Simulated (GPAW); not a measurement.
# MnNi3 in GPAW: the effect of starting spin order

The system is MnNi3.

```xyz
4
Lattice="3.5930 0.0000 0.0000 0.0000 3.5930 0.0000 0.0000 0.0000 3.5930" Properties=species:S:1:pos:R:3 pbc="T T T"
Ni    1.7965    1.7965    0.0000
Ni    1.7965    0.0000    1.7965
Ni    0.0000    1.7965    1.7965
Mn    0.0000    0.0000    0.0000
```

Alike in all runs:

```yaml
Program: GPAW 26.7.0
Task: single point
Functional: PBEsol
Potentials_or_basis: PAW data sets generated in the run's folder for this functional
Cutoff: 600 eV
Basis: pw
k_mesh: 7 × 7 × 7
Occupations: fermi-dirac, width 0.05 eV
```

```csv
starting spin order,spin,starting moments,energy over the lowest run (meV/atom),final net moment (μB),final largest site moment (μB)
nm,no spin polarisation,-,?,?,?
fm,"collinear spin, ferromagnetic start","[1.0, 1.0, 1.0, 4.0] μB",0.0,4.77,3.13
afm,"collinear spin, antiferromagnetic start","[1.0, -1.0, 1.0, -4.0] μB",0.0,-4.77,3.13
ferri,"collinear spin, ferrimagnetic start","[1.0, -0.5, 1.0, -2.0] μB",0.0,-4.77,3.13
random,"collinear spin, random start","[-0.71, -0.73, 0.48, 2.08] μB",0.0,4.77,3.13
"ferromagnetic start, larger moments","collinear spin, ferromagnetic start","[2.5, 2.5, 2.5, 5.5] μB",0.0,4.77,3.13
"antiferromagnetic start, larger moments","collinear spin, antiferromagnetic start","[2.5, -2.5, 2.5, -5.5] μB",0.0,-4.77,3.13
```

Question: What does the run with starting spin order nm give?

Answer: Energy over the lowest run 269.5 meV/atom; final net moment 0.00 μB; final largest site moment 0.00 μB.

Cost: 7 timed runs behind this (PBEsol single point; inputs of 4 atoms) took 58 s to 7.9 min of wall time each (median 4.6 min), on one thread of Arm Neoverse V1. The hosts were shared with other jobs.
